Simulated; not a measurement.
Input deck for the program, then the block of the output on the nuclei.

The cell is a Materials Project structure (computed, not necessarily an observed phase), taken as it stands.

```yaml
crystal:
  lattice:
    - [4.851036, -4.425085, 0.0]
    - [4.851036, 4.425085, 0.0]
    - [-2.246847, 0.0, 8.912079]
  atoms:
    - { symbol: K, position: [0.583794, 0.259878, 0.058707] }
    - { symbol: K, position: [0.740122, 0.416206, 0.441293] }
    - { symbol: K, position: [0.416206, 0.740122, 0.941293] }
    - { symbol: K, position: [0.259878, 0.583794, 0.558707] }
    - { symbol: B, position: [0.790498, 0.793479, 0.260344] }
    - { symbol: B, position: [0.206521, 0.209502, 0.239656] }
    - { symbol: B, position: [0.209502, 0.206521, 0.739656] }
    - { symbol: B, position: [0.793479, 0.790498, 0.760344] }
    - { symbol: B, position: [0.431323, 0.915992, 0.317898] }
    - { symbol: B, position: [0.084008, 0.568677, 0.182102] }
    - { symbol: B, position: [0.568677, 0.084008, 0.682102] }
    - { symbol: B, position: [0.915992, 0.431323, 0.817898] }
    - { symbol: B, position: [0.11812, 0.034527, 0.435832] }
    - { symbol: B, position: [0.965473, 0.88188, 0.064168] }
    - { symbol: B, position: [0.88188, 0.965473, 0.564168] }
    - { symbol: B, position: [0.034527, 0.11812, 0.935832] }
    - { symbol: O, position: [0.904906, 0.932275, 0.399248] }
    - { symbol: O, position: [0.067725, 0.095094, 0.100752] }
    - { symbol: O, position: [0.095094, 0.067725, 0.600752] }
    - { symbol: O, position: [0.932275, 0.904906, 0.899248] }
    - { symbol: O, position: [0.781655, 0.886478, 0.126954] }
    - { symbol: O, position: [0.113522, 0.218345, 0.373046] }
    - { symbol: O, position: [0.218345, 0.113522, 0.873046] }
    - { symbol: O, position: [0.886478, 0.781655, 0.626954] }
    - { symbol: O, position: [0.411843, 0.092896, 0.253434] }
    - { symbol: O, position: [0.907104, 0.588157, 0.246566] }
    - { symbol: O, position: [0.588157, 0.907104, 0.746566] }
    - { symbol: O, position: [0.092896, 0.411843, 0.753434] }
    - { symbol: O, position: [0.58764, 0.764112, 0.294958] }
    - { symbol: O, position: [0.235888, 0.41236, 0.205042] }
    - { symbol: O, position: [0.41236, 0.235888, 0.705042] }
    - { symbol: O, position: [0.764112, 0.58764, 0.794958] }
    - { symbol: O, position: [0.289195, 0.884861, 0.40541] }
    - { symbol: O, position: [0.115139, 0.710805, 0.09459] }
    - { symbol: O, position: [0.710805, 0.115139, 0.59459] }
    - { symbol: O, position: [0.884861, 0.289195, 0.90541] }
kpoints:
  mp_grid: { grid: [4, 4, 3] }
scf:
  occupations: { method: fermi_dirac, width: 0.02 }
hamiltonian:
  xc: r2scan
  pseudopotentials: { kind: paw }
output:
  forces: true
  stress: true
  populations: true
  efg:
    quadrupole_moments_barn: { K: 0.0603, B: 0.04059, O: -0.02558 }
    contact_densities: true
  write_density: true
  write_potential: true
  elf: true
  volumetric_format: npy
```

```sh
dft run input.yaml --threads 1 --pin off --max-ram 2560MiB --backend cpu --events-out ev --progress --plain --runs-dir out
```

Of the output, the block on the nuclei alone is shown; the set-up, the SCF iterations, energies, forces and stress are cut. One atom of each set with nearly equal values is shown.

```
--- PAW observables at the nuclei: V_zz in 10²¹ V/m², potentials from the cell's mean, atoms counted from 1 ---
  atom   1  K  V_zz =    -3.522023   η = 0.2768   by run symmetry: allowed   C_q = -5.1353 MHz
            electrostatic potential = -2064.643802 V   contact ρ = 34722.842705 e/Å³
  atom   5  B  V_zz =    +0.705561   η = 0.3999   by run symmetry: allowed   C_q = +0.6925 MHz
            electrostatic potential = -319.571094 V   contact ρ = 483.887295 e/Å³
  atom   9  B  V_zz =    +2.572141   η = 0.1073   by run symmetry: allowed   C_q = +2.5245 MHz
            electrostatic potential = -320.417799 V   contact ρ = 484.863601 e/Å³
  atom  13  B  V_zz =    +0.865052   η = 0.8079   by run symmetry: allowed   C_q = +0.8490 MHz
            electrostatic potential = -319.444436 V   contact ρ = 483.976438 e/Å³
  atom  17  O  V_zz =   -11.764616   η = 0.2530   by run symmetry: allowed   C_q = +7.2767 MHz
            electrostatic potential = -619.496234 V   contact ρ = 2149.025220 e/Å³
  atom  21  O  V_zz =    +9.542715   η = 0.6723   by run symmetry: allowed   C_q = -5.9024 MHz
            electrostatic potential = -620.352301 V   contact ρ = 2149.130164 e/Å³
  atom  25  O  V_zz =    +8.205462   η = 0.5074   by run symmetry: allowed   C_q = -5.0753 MHz
            electrostatic potential = -620.051344 V   contact ρ = 2149.562468 e/Å³
  atom  29  O  V_zz =    +9.358938   η = 0.4381   by run symmetry: allowed   C_q = -5.7887 MHz
            electrostatic potential = -619.956985 V   contact ρ = 2148.963559 e/Å³
  atom  33  O  V_zz =    +8.908238   η = 0.0413   by run symmetry: allowed   C_q = -5.5099 MHz
            electrostatic potential = -619.855140 V   contact ρ = 2149.254362 e/Å³
```

The run took 3.3 min of wall time (3.3 min of CPU time) and 1.7 GiB at its peak, on 1 thread of Arm Neoverse V2 (aarch64; 8 cores open to the job, memory cap 2.5 GiB, no GPU), a shared host with a load of 0.5 a core.

At this cell the principal stresses reach 5 GPa in size with r2SCAN, which can matter for small gradients. The largest force is 0.4 eV/Å, so the atoms aren't at the calculated equilibrium and relaxing them would move these values.
